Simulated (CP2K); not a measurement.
KNbO3 in CP2K: the effect of functional

The system is KNbO3.

```
CELL_PARAMETERS angstrom
4.02918 0.00000 0.00000
0.00000 4.02918 0.00000
0.00000 0.00000 4.02918
ATOMIC_POSITIONS crystal
Nb 0.50000 0.50000 0.50000
K 0.00000 0.00000 0.00000
O 0.50000 0.50000 0.00000
O 0.50000 0.00000 0.50000
O 0.00000 0.50000 0.50000
```

Measurements of this composition are mostly on another form, of space group No. 38.

Alike in all runs:

| Property | Result |
| --- | --- |
| Program | CP2K 2026.2 |
| Task | single point |
| Potentials or basis | POTENTIAL_UZH Nb GTH-PBE-q13, K GTH-PBE-q9, O GTH-PBE-q6; DZVP-MOLOPT-PBE-GTH basis |
| Density cutoff | 11565 eV |
| k mesh | 7 × 7 × 7 |
| Occupations | fermi-dirac, width 0.05 eV |
| Spin | no spin polarisation |

| functional | gap on the mesh (eV) | pressure (GPa) |
| --- | --- | --- |
| LDA | 1.41 | -6.6 |
| PBEsol | 1.44 | -3.2 |
| revPBE | 1.51 | 4.1 |
| optB88-vdW | 1.50 | 0.0 |
| PW91 | 1.49 | 1.1 |
| MS2 | ? | ? |

Question: What does the run with functional MS2 give?

Answer: gap on the mesh 1.78 eV; pressure -2.2 GPa.

Caveats: the potentials were made for another functional, which shifts forces and pressure; an odd mesh through Γ misses points on the zone boundary, where band edges often lie; the basis of atomic orbitals isn't converged, which shifts pressures, moduli and gaps.

Runs at the PBE level aren't shown here.

Wall-clock times with 5 atoms in the input: LDA single point, 2.3 min; PW91 single point, 2.3 min; PBEsol single point, 2.4 min; revPBE single point, 2.5 min; optB88-vdW single point, 3.3 min; MS2 single point, 5.8 min. They ran on one thread of Arm Neoverse N1. Launch command: `OMP_NUM_THREADS=1 cp2k.psmp -i knbo3_scf.inp -o knbo3_scf.out`. The times give a sense of scale, and aren't a controlled comparison. The hosts were shared with other jobs.
